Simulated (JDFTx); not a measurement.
# BaC2 under changes of volume

One of the cells (23.530 Å³/atom); the others are scaled copies at fixed shape and fractional positions:

```
Ba C
1.0
    -2.20352    2.20352    3.63449
     2.20352   -2.20352    3.63449
     2.20352    2.20352   -3.63449
Ba C
1 2
Cartesian
  0.0000 0.0000 0.0000
  0.0000 0.0000 3.0020
  0.0000 0.0000 4.2670
```

The cell comes from a database or a generator and needn't be the stable form of this composition.

* Program: JDFTx 1.7.0 (patched build)
* Functional: PBEsol
* Potentials or basis: PseudoDojo-SR-PBEsol-0.4.1-standard with smoothed tails
* Cutoff: 1116 eV
* Density cutoff: 8925 eV
* k mesh: 9 × 9 × 9
* Occupations: fermi-dirac, width 0.05 eV
* Spin: no spin polarisation

```tsv
volume (Å³/atom)	energy over the lowest point (meV/atom)	pressure (GPa)	gap on the mesh (eV)	largest force (eV/Å)
22.118	4.85	2.3	1.40	1.942
22.589	0.21	0.8	1.45	1.284
23.059	0.00	-0.7	1.51	0.665
23.530	3.79	-2.0	1.56	0.083
24.000	11.18	-3.1	1.60	0.464
24.471	?	?	?	?
24.942	35.40	-5.1	1.68	1.461
```

Problem. What does the run at 24.471 Å³/atom give?

Solution. Energy over the lowest point 21.82 meV/atom; pressure -4.2 GPa; gap on the mesh 1.64 eV; largest force 0.978 eV/Å.

Worked out: A Birch-Murnaghan fit of order 3 (a polynomial in V^(-2/3)) to the other rows has its minimum at 22.84 Å³/atom with B0 = V·E''(V) = 69 GPa and B' = 4.1 at fixed shape and positions, which overstates the stiffness. It gives 21.82 meV/atom at 24.471 Å³/atom, against the run's 21.82, and -dE/dV = -4.1 GPa, against -4.2. A straight line through the other rows of the gap, of slope 2.35 eV per unit of ln V, gives 1.64 eV, against the run's 1.64.

Energies are extrapolated to zero smearing.

Caveats: this release of the barium file is off; spin-orbit coupling is left out, which moves the levels of the heavy elements; an odd mesh through Γ misses points on the zone boundary, where band edges often lie; forces of over 1 eV/Å show positions far from the minimum, so gaps and moduli don't describe the material at rest (some runs).

Timing: 7 timed runs behind this (PBEsol equation of state; inputs of 3 atoms) took 5.6 to 6.8 min of wall time each (median 6.7 min), on one thread of Arm Neoverse V2. Launch command: `jdftx -c 1 -i BaC2.in -o BaC2.out`. The hosts were shared with other jobs, which can slow a run.
